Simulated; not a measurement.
Relaxed structure of N2 on the (111) surface of Rh, one molecule per 24.9 Å² (the molecule's atoms stand last):

```
Rh N
1.0
     5.36480    0.00000    0.00000
    -2.68240    4.64605    0.00000
     0.00000    0.00000   23.15664
Rh N
12 2
Direct
  0.33333 0.16667 0.34547
  0.33333 0.66667 0.34547
  0.83333 0.16667 0.34547
  0.83333 0.66667 0.34547
  0.66526 0.33050 0.43899
  0.66526 0.83471 0.43899
  0.16667 0.33331 0.43763
  0.16946 0.83471 0.43899
  0.00062 0.49936 0.53032
  0.00061 0.00119 0.53032
  0.49878 0.49936 0.53033
  0.50000 0.99998 0.53857
  0.49996 0.99978 0.62184
  0.49993 0.99961 0.67014
```

Theory: DFT PBE+D3(BJ), scalar-relativistic, plane waves, PAW. Settings: cutoff 420 eV, Γ-centred mesh 4×4×1 on the computed 14-atom cell, Gaussian smearing of 0.10 eV; no spin polarisation. The cell repeats along c with a dipole correction in the vacuum.

The slab and the molecular layer are also computed alone at these places.

(1) How does the adsorption energy per molecule split into interaction and deformation?

(2) How much charge moves across the plane at z = 13.44 Å, midway between slab and molecule?

(3) How does the density difference (whole less rigid parts, positive where electrons gather), summed over the plane, run along c?

Results:

(1) E_ads = -0.710 eV: interaction of the rigid parts -0.830 eV, deformation of the slab +0.110 eV, deformation of the molecule with its lateral interactions +0.010 eV.

(2) About 0.02 electrons a cell move up to the molecule; half the integral of |Δρ| is 0.50 e.

(3) (z (Å), Δρ (e/Å)): (6.08, -0.004), (6.22, -0.005), (6.37, -0.006), (6.66, -0.006), (6.80, -0.004), (6.95, -0.002), (7.09, 0.003), (7.24, 0.009), (7.53, 0.018), (7.67, 0.015), (7.82, -0.001), (7.96, -0.017), (8.10, -0.007), (8.25, 0.011), (8.54, 0.007), (8.68, 0.003), (8.83, 0.000), (8.97, -0.003), (9.12, -0.004), (9.41, 0.000), (9.55, 0.007), (9.70, 0.023), (9.84, 0.029), (9.99, -0.021), (10.28, -0.059), (10.42, 0.018), (10.57, 0.054), (10.71, 0.062), (10.85, 0.062), (11.00, 0.051), (11.29, -0.002), (11.43, -0.039), (11.58, -0.071), (11.72, -0.088), (11.87, -0.076), (12.16, 0.056), (12.30, 0.048), (12.45, -0.013), (12.59, 0.050), (12.74, 0.106), (13.03, -0.100), (13.17, -0.115), (13.32, -0.053), (13.46, 0.028), (13.60, 0.086), (13.75, 0.090), (14.04, -0.056), (14.18, -0.096), (14.33, -0.028), (14.47, 0.042), (14.62, 0.026), (14.91, -0.066), (15.05, -0.090), (15.20, -0.080), (15.34, -0.012), (15.49, 0.082), (15.78, 0.057), (15.92, 0.023), (16.06, 0.010), (16.21, 0.004), (16.35, 0.001), (16.50, 0.000), (16.79, 0.000), (16.93, 0.000), (17.08, 0.000), (17.22, 0.000), (17.37, 0.000), (17.66, 0.000), (17.80, 0.000), (17.95, 0.000)

Wall-clock times, where recorded: PBE+D3(BJ) cell relaxation, 2.8 s on 4 threads; PBE+D3(BJ) single point (3 runs, 2 to 14 atoms), 1 to 9.2 s each on 4 threads; PBE+D3(BJ) relaxation (5 runs, 2 to 14 atoms), 15 s to 2.9 min each on 1 to 4 threads. They ran on various Arm Neoverse and Intel Xeon processors (where recorded). Launch command of the longest: `dft run input.yaml --threads 4 --pin off --max-ram 10240MiB --backend cpu --events-out ev --progress --plain --runs-dir out`. This isn't a like-for-like benchmark. Some hosts were shared with other jobs. The program was a development build.
